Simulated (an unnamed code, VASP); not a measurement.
## C (Graphite): VASP beside the unnamed code

Aim: how closely do two programs agree when they are given the same cell, functional and k mesh? The structure shown comes from an earlier run, which isn't shown and may have moved the atoms alone.

Program: the unnamed code. Level of theory: plane waves, with VASP 6.6.1 beside it; LDA. Results are calculated unless marked as measured.

### 1. The starting structure

Symmetry: P6_3/mmc, No. 194, hexagonal system. The conventional cell has a = 2.454 Å, b = 2.454 Å, c = 6.582 Å, α = 90.00°, β = 90.00°, γ = 120.00°. Nearest to C lie 3 C at 1.42 Å. Nearest to C lie 3 C at 1.42 Å.

### 2. The unnamed code: elastic constants, LDA

The unnamed code runs on its default PAW (the set named soft_2) files.

Elastic constants are differences of stresses under small strains, so they test the stress and the mesh.

input.yaml reads:

```yaml
crystal:
  lattice:
    - [2.4537773793, 0.0, 0.0]
    - [-1.2268886896, 2.1250335457, 0.0]
    - [0.0, 0.0, 6.5824863416]
  atoms:
    - { symbol: C, position: [0.0, 0.0, 0.75] }
    - { symbol: C, position: [0.0, 0.0, 0.25] }
    - { symbol: C, position: [0.3333333333, 0.6666666667, 0.75] }
    - { symbol: C, position: [0.6666666667, 0.3333333333, 0.25] }
kpoints:
  mp_grid: { grid: [18, 18, 6] }
hamiltonian:
  xc: lda
scf:
  occupations: { method: fermi_dirac, width: 1.0 }
output:
  forces: true
  stress: true
  eigenvalues: true
elastic:
  mode: relaxed_ion
  stencil: two_point
  amplitude: 0.01
```

Command:

```
> dft run input.yaml --threads 4 --pin off --max-ram 16384MiB --backend cpu --events-out ev --progress --plain --runs-dir out
```

Numbers of over 12 decimals in the logs are rounded to 6 here.

Output:

```text
band count auto-derived: 20 (N_el = 16.0; filled up to band 8; 12 by the electrons, moments and atoms)
Engine: dft, aarch64-unknown-linux-gnu
Pseudopotentials: kind: paw
Pseudopotential: C, paw, valence charge 4, recommended cutoff 420 eV (normal), C.paw
Functional definition: SPW92
  exchange = slater_x
  correlation = pw_c
Crystal: 4 atoms, lattice volume = 34.323 Å³
Basis set: ecut = 420 eV, 651 PW (Γ)
Bands: 20, of which v1, the nominal top of the filled ones, is band 8 counted from 1 (7 counted from 0)
Symmetry: 24 space group operations
Space group: P63/mmc (ITA 194), of the structure as read, at distance tolerance 3.2e-5 Å
k-points: 148 of 1944
Non-local potential: C, projectors of the file, l = 0: 2, l = 1: 2, l = 2: 1
PAW form: soft (Blöchl's): semilocal exchange-correlation on the pseudo side does not see the compensation charge
PAW frozen core: C, regenerated for the run's functional, and the local potential with it (the file was generated under x = pbe(κ = 0.804, μ = 0.219515), c = pbe(β = 0.066725))
PAW one-centre angular grid: C, 110 points (default); XC on 64 Gauss nodes
Initial density: superposition of atomic densities (neutral atoms: chi_scale 0, normalization atom), corrected by the library's trained network
Initial wavefunctions: pseudopotential atomic-orbital guess
Functional: x = slater, c = lda
SCF iter   1: F=—  HF=-972.460247 eV  |F-HF|=—  |Δ(HF+E_count)|=         —  Δρ=6.14e-3  dr2=5.65e-3  ethr=1.77e-3  ⟨swp⟩=5.1  Hψ=12578  notcnv=0
preconditioner: auto → none  [metal: Δε(μ)=0.012 eV  Ē_g=21.237 eV  σ=1.000 eV  W_gap=0.00  n_scr=4 (ndim 8)  ℏωp=25.4 eV  f_vac=0.000  D(μ)=0.41/eV (n_scr^D=2)  sad-step TF]
SCF iter   2: F=—  HF=-972.460260 eV  |F-HF|=—  |Δ(HF+E_count)|=   1.23e-5  Δρ=3.51e-3  dr2=2.54e-3  ethr=3.53e-5  ⟨swp⟩=1.6  Hψ=4505  notcnv=0
SCF iter   3: F=—  HF=-972.459770 eV  |F-HF|=—  |Δ(HF+E_count)|=   4.90e-4  Δρ=3.37e-4  dr2=6.04e-5  ethr=1.59e-5  ⟨swp⟩=1.0  Hψ=2960  notcnv=0
SCF iter   4: F=—  HF=-972.459760 eV  |F-HF|=—  |Δ(HF+E_count)|=   9.85e-6  Δρ=7.67e-5  dr2=1.01e-6  ethr=3.78e-7  ⟨swp⟩=2.8  Hψ=4278  notcnv=0
SCF iter   5: F=—  HF=-972.459760 eV  |F-HF|=—  |Δ(HF+E_count)|=   7.93e-8  Δρ=1.75e-5  dr2=3.92e-8  ethr=6.28e-9  ⟨swp⟩=2.0  Hψ=4016  notcnv=0
SCF iter   6: F=—  HF=-972.459760 eV  |F-HF|=—  |Δ(HF+E_count)|=   3.03e-9  Δρ=5.76e-7  dr2=7.35e-11  ethr=2.45e-10  ⟨swp⟩=1.1  Hψ=3059  notcnv=0
SCF iter   7: F=—  HF=-972.459760 eV  |F-HF|=—  |Δ(HF+E_count)|=  1.52e-11  Δρ=8.62e-8  dr2=9.27e-13  ethr=4.59e-13 (applied; sched 1.00e-12)  ⟨swp⟩=2.3  Hψ=4872  notcnv=0
SCF iter   8: F=-972.459760 eV  HF=-972.459760 eV  |F-HF|=0.00e0  |Δ(HF+E_count)|=  6.82e-13  Δρ=1.34e-8  dr2=2.84e-14  ethr=1.00e-12  ⟨swp⟩=4.3  Hψ=7300  notcnv=0
SCF 1 converged in 8 iterations: F = -972.459760 eV  dr2 = 2.84e-14
  greatest PAW one-centre occupation: 0.668 electrons in one spin orbital (limit 2), on the C atom at site 1 (counted from 0), in its partial waves of l = 0
Crystal: 4 atoms, lattice volume = 33.980 Å³
Basis set: ecut = 420 eV, 647 PW (Γ)
Symmetry: 8 space group operations
k-points: 364 of 1944
Initial density: handed on by an earlier stage of this run
Initial wavefunctions: pseudopotential atomic-orbital guess (no wavefunctions were taken with the density)
iter 1 solved again at ethr=5.07e-5 eV; its pass at ethr=3.10e-3 eV (dr2=8.12e-3 eV) is discarded
SCF iter   1: F=—  HF=-972.451727 eV  |F-HF|=—  |Δ(HF+E_count)|=         —  Δρ=6.07e-3  dr2=8.29e-3  ethr=5.07e-5  ⟨swp⟩=1.3  Hψ=40571  notcnv=0
preconditioner: auto → none  [metal: Δε(μ)=0.025 eV  Ē_g=21.433 eV  σ=1.000 eV  W_gap=0.01  n_scr=4 (ndim 8)  ℏωp=25.5 eV  f_vac=0.000  D(μ)=0.40/eV (n_scr^D=2)]
SCF iter   2: F=—  HF=-972.448226 eV  |F-HF|=—  |Δ(HF+E_count)|=   3.50e-3  Δρ=2.23e-3  dr2=1.02e-3  ethr=5.07e-5  ⟨swp⟩=2.0  Hψ=9343  notcnv=0
SCF iter   3: F=—  HF=-972.447803 eV  |F-HF|=—  |Δ(HF+E_count)|=   4.22e-4  Δρ=1.86e-4  dr2=4.78e-6  ethr=6.37e-6  ⟨swp⟩=2.3  Hψ=10367  notcnv=0
SCF iter   4: F=—  HF=-972.447806 eV  |F-HF|=—  |Δ(HF+E_count)|=   2.22e-6  Δρ=1.37e-5  dr2=2.41e-8  ethr=2.98e-8  ⟨swp⟩=2.5  Hψ=11386  notcnv=0
SCF iter   5: F=—  HF=-972.447805 eV  |F-HF|=—  |Δ(HF+E_count)|=   1.97e-7  Δρ=1.45e-6  dr2=3.17e-10  ethr=1.51e-10  ⟨swp⟩=2.3  Hψ=10355  notcnv=0
SCF iter   6: F=—  HF=-972.447805 eV  |F-HF|=—  |Δ(HF+E_count)|=  5.59e-11  Δρ=1.43e-7  dr2=2.70e-12  ethr=1.98e-12  ⟨swp⟩=2.2  Hψ=10306  notcnv=0
SCF iter   7: F=-972.447805 eV  HF=-972.447805 eV  |F-HF|=1.14e-13  |Δ(HF+E_count)|=  3.07e-12  Δρ=7.45e-9  dr2=1.12e-14  ethr=1.00e-12  ⟨swp⟩=4.3  Hψ=18991  notcnv=0
SCF 2 converged in 7 iterations: F = -972.447805 eV  dr2 = 1.12e-14
  greatest PAW one-centre occupation: 0.672 electrons in one spin orbital (limit 2), on the C atom at site 1 (counted from 0), in its partial waves of l = 0
[...]
SCF iter   6: F=-972.459804 eV  HF=-972.459804 eV  |F-HF|=1.14e-13  |Δ(HF+E_count)|=  3.41e-13  Δρ=1.09e-8  dr2=9.94e-15  ethr=1.00e-12  ⟨swp⟩=4.3  Hψ=26748  notcnv=0
SCF 21 converged in 6 iterations: F = -972.459804 eV  dr2 = 9.94e-15
relax step   2: F+E_penalty+E_count = -972.45980404 eV  Δ(F+E_penalty+E_count) = -6.707e-9 eV  max|allowed force component| = 1.466e-4 eV/Å  Δτ_max = 0.0002 Å  (6 SCF iters, accepted)
[...]
iter 2 did not close the SCF: its close was put off for the readings that it lacked (scf_convergence_deferred on its scf_iter line)
SCF iter   2: F=-972.459804 eV  HF=-972.459804 eV  |F-HF|=3.41e-13  |Δ(HF+E_count)|=  4.55e-13  Δρ=1.67e-8  dr2=1.63e-14  ethr=6.25e-16 (applied; sched 1.00e-12)  ⟨swp⟩=1.6  Hψ=13075  notcnv=0
iter 3 did not close the SCF: its close was put off for the readings that it lacked (scf_convergence_deferred on its scf_iter line)
SCF iter   3: F=-972.459804 eV  HF=-972.459804 eV  |F-HF|=2.27e-13  |Δ(HF+E_count)|=  7.96e-13  Δρ=2.35e-9  dr2=9.30e-15  ethr=6.25e-16 (applied; sched 1.00e-12)  ⟨swp⟩=1.0  Hψ=10480  notcnv=0
iter 4 did not close the SCF: its close was put off for the readings that it lacked (scf_convergence_deferred on its scf_iter line)
SCF iter   4: F=-972.459804 eV  HF=-972.459804 eV  |F-HF|=3.41e-13  |Δ(HF+E_count)|=  7.96e-13  Δρ=2.85e-10  dr2=8.59e-18  ethr=6.25e-16 (applied; sched 1.00e-12)  ⟨swp⟩=1.0  Hψ=10480  notcnv=0
iter 5 did not close the SCF: its close was put off for the readings that it lacked (scf_convergence_deferred on its scf_iter line)
SCF iter   5: F=-972.459804 eV  HF=-972.459804 eV  |F-HF|=4.55e-13  |Δ(HF+E_count)|=  1.14e-13  Δρ=5.48e-11  dr2=4.27e-19  ethr=6.25e-16 (applied; sched 1.00e-12)  ⟨swp⟩=1.0  Hψ=10480  notcnv=0
SCF iter   6: F=-972.459804 eV  HF=-972.459804 eV  |F-HF|=1.14e-13  |Δ(HF+E_count)|=  1.14e-13  Δρ=8.80e-12  dr2=4.69e-20  ethr=1.00e-12  ⟨swp⟩=1.2  Hψ=23240  notcnv=0
SCF 24 converged in 6 iterations: F = -972.459804 eV  dr2 = 4.69e-20
SCF converged after 8 iterations
Free energy (F): -972.459760 eV
Harris-Foulkes:  -972.459760 eV  (|F-HF|=0.00e0)
Internal energy: -970.955046 eV  (E = F + TS)
E sigma→0 (E₀):  -971.707403 eV
Entropy (-TS):   -1.504714 eV (-376.179 meV/atom)
Fermi energy:    7.000260 eV
--- Per-component energies (eV) ---
  E_band       = -32.556303
  E_kinetic    = 365.670344
  E_local      = -597.544351  (includes V_loc(G=0)·N_el)
  E_nonlocal   = 114.085020
  E_hartree    = 176.365328
  E_xc         = -190.318220
  E_vxc        = -236.623657  (∫ρ·V_xc dr)
  E_paw        = -367.736883  (= ΣΔE_a)
  E_vpaw       = -30.874354  (= ΣTr[D̂ρ^β])
  E_aug_tail   = 0.000038  (compensation charges beyond the density's cutoff)
  E_ewald      = -471.727650
  E_core_change = 0.251330  (= ΣΔE_core)
  E_smearing   = -1.504714  (= −TS)
  E_closure    = 0.000000  (closes the sum)
  Σ components = -972.459760   (vs F -972.459760, Δ=0.00e0)
--- Forces (eV/Å), atoms counted from 1 ---
  atom   1  C      0.00000000    -0.00000000     0.00000000
  atom   2  C     -0.00000000     0.00000000     0.00000000
  atom   3  C     -0.00000000    -0.00000000     0.00000000
  atom   4  C      0.00000000     0.00000000     0.00000000
  max |Σ_I F_I| component: 1.85e-16 eV/Å
--- Stress (GPa, compression-positive) ---
        0.001730      -0.000000       0.000000
       -0.000000       0.001730       0.000000
        0.000000       0.000000      -0.012674
  P = ⅓ Tr σ = -0.0031 GPa (-0.031 kbar)
--- Band table (eV; the first three rows and the last of 148) ---
  k-point 0: bands = [... 4 lower, 3.9900, 3.9900, 4.0117, 4.0117, 11.0423, 15.3728, 15.3728, 15.4345, ... 8 higher]
  k-point 1: bands = [... 4 lower, 3.9916, 3.9916, 4.0104, 4.0104, 11.4093, 15.3769, 15.3769, 15.4292, ... 8 higher]
  k-point 2: bands = [... 4 lower, 3.9957, 3.9957, 4.0063, 4.0063, 12.4151, 15.3881, 15.3881, 15.4175, ... 8 higher]
  k-point 147: bands = [... 4 lower, -3.6788, -3.6788, 6.9887, 6.9887, 7.0039, 7.0039, 16.8478, 16.8478, ... 8 higher]
--- Elastic constants: 3 strain directions × 2 members + reference (group order 24) ---
  dense FFT box of the reference and of every strained cell: 18×18×45
  strains applied: 11, 33, 23; error gains: componentwise 1.00 (the most a stress slope's error grows in a printed constant), spectral 1.41 (1 for all six strains in a standard setting)
  C = ∂σ_k/∂η_j (tension-positive GPa; Voigt order 11 22 33 23 13 12):
      1059.392    207.344     -1.249      0.000      0.000      0.000
       207.344   1059.392     -1.249      0.000      0.000      0.000
        -1.247     -1.247     28.695      0.000      0.000     -0.000
         0.000      0.000      0.000      1.179     -0.000      0.000
         0.000      0.000      0.000      0.000      1.179      0.000
        -0.000     -0.000     -0.000      0.000      0.000    426.024
  reference stress σ⁰ (GPa):     -0.002     -0.002      0.013     -0.000     -0.000      0.000
  C* (energy form; C + prestress term) asymmetry max|C*_kj − C*_jk| = 1.680e-2 GPa — a small one proves nothing (zero by symmetry where the batch's group is 432, −43m or m−3m); a large one is finite-difference/SCF noise where every solve meets its electron count
  moduli (Voigt/Reuss/Hill, GPa): K = 284.13/27.35/155.74   G = 215.18/2.86/109.02   E = 265.19   ν = 0.216
  mechanically stable: yes (min eigenvalue of sym C = 1.18 GPa)
  the stresses are not corrected for the forces that the relaxations left standing (`elastic.f_tol`)
  strain η (Voigt 11):  stress-route row diagonal C_11 = 1059.39 GPa, energy-path curvature d²(F+E_count+ΔE)/dδ²/Ω₀ = 1059.28 GPa
         δ    σ_11 (GPa)             F (eV)   n_scf  n_hpsi   n_pw
    -1.000e-2     -10.8774        -972.4482357       6   85689    679   relax 6 steps, max|allowed force component| 3.26e-6 eV/Å
     1.000e-2      10.3104        -972.4486844       6   85732    695   relax 3 steps, max|allowed force component| 4.46e-5 eV/Å
  strain η (Voigt 33):  stress-route row diagonal C_33 = 28.69 GPa, energy-path curvature d²(F+E_count+ΔE)/dδ²/Ω₀ = 28.75 GPa
         δ    σ_33 (GPa)             F (eV)   n_scf  n_hpsi   n_pw
    -1.000e-2      -0.3004        -972.4595145       7   42984    690   relax 0 steps, max|allowed force component| 5.00e-16 eV/Å
     1.000e-2       0.2735        -972.4595833       5   36537    696   relax 0 steps, max|allowed force component| 4.90e-16 eV/Å
  strain η (Voigt 23):  stress-route row diagonal C_44 = 1.18 GPa, energy-path curvature d²(F+E_count+ΔE)/dδ²/Ω₀ = 1.16 GPa
         δ    σ_23 (GPa)             F (eV)   n_scf  n_hpsi   n_pw
    -1.000e-2      -0.0118        -972.4598041       6  123542    690   relax 4 steps, max|allowed force component| 4.15e-5 eV/Å
     1.000e-2       0.0118        -972.4598041       6  123439    690   relax 4 steps, max|allowed force component| 3.69e-5 eV/Å
```

Wall time 49 s (4 threads of Arm Neoverse V2, shared host); peak memory 0.58 GiB.

(Part 1 of 2 ends here.)

[Lines on the potential files, build, host, timing and source positions are cut from VASP's logs without a mark.]

[Logs are printed without paths, hosts, clocks, repeated set-up lines and the standing remarks that a program may print on its own settings, such as how far it seeks lower states.]

[Hosts, paths, dates, database ids (printed as entryN), source tags and the programs' standing remarks are cut or masked in the printed files.]

[VASP runs that did not converge can be left out without a line of their own.]
